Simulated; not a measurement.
Method: DFT, PBE, PAW with the program's default frozen-core files, scalar-relativistic.

Each compound is held at the geometry listed; prototypes and MP cells needn't be known phases (conventional cell, sites, settings):

Li2O: Fm-3m, a = 4.62 Å, b = 4.62 Å, c = 4.62 Å, α = 90.00°, β = 90.00°, γ = 90.00°; Li 8c (0.250 0.750 0.750), O 4a (0.000 0.000 0.000); COD 1011372, reported; 11×11×11 k mesh, smearing 0.01 eV, no spin
K2NiO2: I4/mmm, a = 3.95 Å, b = 3.95 Å, c = 12.84 Å, α = 90.00°, β = 90.00°, γ = 90.00°; K 4e (0.500 0.500 0.157), Ni 2a (0.000 0.000 0.000), O 4e (0.500 0.500 0.369); COD 1530497, reported; 8×8×11 k mesh, smearing 0.03 eV, cell moment 2.0 μB from parallel starts
Ag2O: Fm-3m, a = 5.78 Å, b = 5.78 Å, c = 5.78 Å, α = 90.00°, β = 90.00°, γ = 90.00°; O 4a (0.000 0.000 0.000), Ag 8c (0.250 0.750 0.750); fluorite type, relaxed by us; 10×10×10 k mesh, smearing 0.05 eV, no spin
K2HgO2: I4/mmm, a = 3.93 Å, b = 3.93 Å, c = 13.88 Å, α = 90.00°, β = 90.00°, γ = 90.00°; K 4e (0.000 0.000 0.331), Hg 2a (0.000 0.000 0.000), O 4e (0.000 0.000 0.141); COD 1537420, reported; 5×5×7 k mesh, smearing 0.02 eV, no spin
SnO2: Fm-3m, a = 5.14 Å, b = 5.14 Å, c = 5.14 Å, α = 90.00°, β = 90.00°, γ = 90.00°; Sn 4a (0.000 0.000 0.000), O 8c (0.250 0.750 0.750); fluorite type, relaxed by us; 11×11×11 k mesh, smearing 0.05 eV, no spin

Semilocal functionals give too small gaps and can close them; gaps under 0.4 eV may also close off the mesh.

No spin–orbit coupling, which matters for the heavy atoms here.

The table gives the Bader charge on O.

```
       compound   charge      gap
   Li2O (Fm-3m)        ?  4.99 eV
K2NiO2 (I4/mmm)  -1.12 e  0.81 eV
   Ag2O (Fm-3m)  -0.91 e     none
K2HgO2 (I4/mmm)  -1.12 e  2.26 eV
   SnO2 (Fm-3m)        ?     none
```

Task: Give the missing entry: row "Li2O (Fm-3m)", column "charge".

Result: -1.71 e.

Task: Fill in "charge" for the row "SnO2 (Fm-3m)".

Result: -1.21 e.

Run times: 5 timed runs behind this (inputs of 3 to 5 atoms) needed 15 to 84 s of wall time each (median 17 s), on 1 to 2 threads of Arm Neoverse V2 (where recorded). Some hosts were shared, so the times are rough. The program was a development build.
